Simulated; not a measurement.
## Electric field gradients in Sr3MgTa2O9

The cell is a Materials Project structure (computed, not necessarily an observed phase), atoms as given.

Space group P-3m1 (No. 164); a = 5.7203, c = 7.0327 Å, γ = 120.00°.

| site | Wyckoff | site symmetry | x | y | z |
| --- | --- | --- | --- | --- | --- |
| Sr1 | 1a | -3m. | 0.0000 | 0.0000 | 0.0000 |
| Sr2 | 2d | 3m. | 0.6667 | 0.3333 | 0.3263 |
| Mg | 1b | -3m. | 0.0000 | 0.0000 | 0.5000 |
| Ta | 2d | 3m. | 0.6667 | 0.3333 | 0.8189 |
| O7 | 3e | .2/m. | 0.5000 | 0.0000 | 0.0000 |
| O10 | 6i | .m. | 0.8315 | 0.6630 | 0.6729 |

One atom of each set is listed.

The numbers come from a DFT calculation (PBE, plane waves and PAW, scalar-relativistic, 420 eV cutoff, Γ-centred 5×5×4 k-points, Fermi–Dirac smearing 0.02 eV).

C_Q = eQV_zz/h, which is 24.18 MHz for Q = 1 b and V_zz = 10²¹ V/m²; η = (V_xx − V_yy)/V_zz.

87Sr: I = 9/2, Q = 305.0 mb; Mg-25: I = 5/2, Q = 199.4 mb; ¹⁸¹Ta: I = 7/2, Q = 3170 mb; 17O: I = 5/2, Q = -25.58 mb. Nuclear quadrupole moments: year-2017 set (Pyykkö).

Q: What field gradients does the calculation give at each kind of site?

A: 

```
site  atoms                                                           first shell  V_xx, V_yy, V_zz (10²¹ V/m²)     η  C_Q (MHz)
 Sr1      1                                                   12 O at 2.84–2.86 Å             0.56, 0.56, -1.13  0.00      -8.31
 Sr2      2                                                   12 O at 2.83–2.93 Å            -0.37, -0.37, 0.74  0.00       5.43
  Mg      1                                                         6 O at 2.07 Å           0.086, 0.086, -0.17  0.00     -0.831
  Ta      2                                                    6 O at 1.93–2.09 Å            -2.32, -2.32, 4.63  0.00        355
  O7      3                  2 Ta at 2.09 Å, angle 180°; also 4 Sr at 2.83–2.86 Å            -0.78, -0.97, 1.75  0.10      -1.08
 O10      6  1 Ta at 1.93 Å, 1 Mg at 2.07 Å, angle 176°; also 4 Sr at 2.84–2.93 Å             0.45, 0.56, -1.01  0.11      0.627
```

An axis of threefold or higher order runs through Sr1, Sr2, Mg and Ta, so V_zz lies along it and η is zero.

The largest force is 0.3 eV/Å, so the atoms aren't at the calculated equilibrium and relaxing them would move these values. Without spin–orbit coupling the gradients at and beside Ta can be off by some per cent, at some sites by more. With these PAW files V_zz is typically within 2 to 3 % of all-electron values, but misses above 10 % occur on Ta.

The run behind this (15 atoms in its input) took 18 s of wall time on one thread of Intel Xeon Platinum 8488C (Sapphire Rapids). Command: `dft run input.yaml --threads 1 --pin off --max-ram 2560MiB --backend cpu --events-out ev --progress --plain --runs-dir out`. The host was shared, and the program was a development build.
